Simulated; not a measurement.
# CoO: stiffness from a series of strains

```yaml
crystal:
  lattice:
    - [0.00000, 2.13150, 2.13150]
    - [2.13150, 0.00000, 2.13150]
    - [2.13150, 2.13150, 0.00000]
  atoms:
    - { symbol: Co, position: [0.00000, 0.00000, 0.00000] }
    - { symbol: O, position: [0.50000, 0.50000, 0.50000] }
```

Atom numbers follow the list: Co1, O2.

The geometry is COD entry 1533087, unchecked; take it as a test cell.

Semilocal functionals without U often leave such compounds metallic or with too small a gap, and the real magnetic order may differ.

Other magnetic orders may lie lower; this is the state that the run reached.

Theory: DFT, PBEsol, all-electron LAPW, scalar-relativistic.

Sampling and basis: a Γ-centred 16×16×16 k mesh, Fermi–Dirac smearing of 0.05 eV, basis error target 0.5 meV/atom, spin-polarised from start moments Co1 2 μB.

The strain is applied along the Cartesian axes of the cell as listed (the other components stay zero). Fractional coordinates are held (clamped ions).

σ is the change of stress from the unstrained cell, whose pressure is -10.76 GPa (positive in compression); in σ tension is positive, so slopes are stress–strain coefficients at that pressure. In a metal the k mesh adds noise.

Only quantities that a quadratic follows smoothly over the whole series are listed; rougher ones are left out.

| εxx = εyy | σzz (GPa) | σxx (GPa) |
| --- | --- | --- |
| -0.0200 | -6.05 | -6.46 |
| -0.0100 | -2.98 | -3.19 |
| 0.0000 | 0.00 | 0.00 |
| 0.0200 | 5.62 | 5.64 |
| 0.0300 | 8.30 | 7.87 |

Task: Fit the series and read off the stiffness at zero strain.

Result: Least-squares fits y = p0 + p1 x + p2 x² to the rows give σzz (GPa): p1 = 292, p2 = -510; σxx (GPa): p1 = 301, p2 = -1300. So 2 C12 = 292 GPa and C11 + C12 = 301 GPa.

Task: One run, at εxx = εyy = 0.0100, is withheld. Predict its row.

Result: The fits give 2.86, 2.91; the run gave 2.86, 3.00.

Time and hardware: 6 timed runs behind this (inputs of 2 atoms) took 84 s to 2.7 min of wall time each (median 1.8 min), on one thread of various Arm Neoverse and Intel Xeon processors. Launch command: `dft run input.yaml --threads 1 --pin off --max-ram 3072MiB --backend cpu --events-out ev --progress --plain --runs-dir out`. The hosts were shared, so the times are rough. The program was a development build.
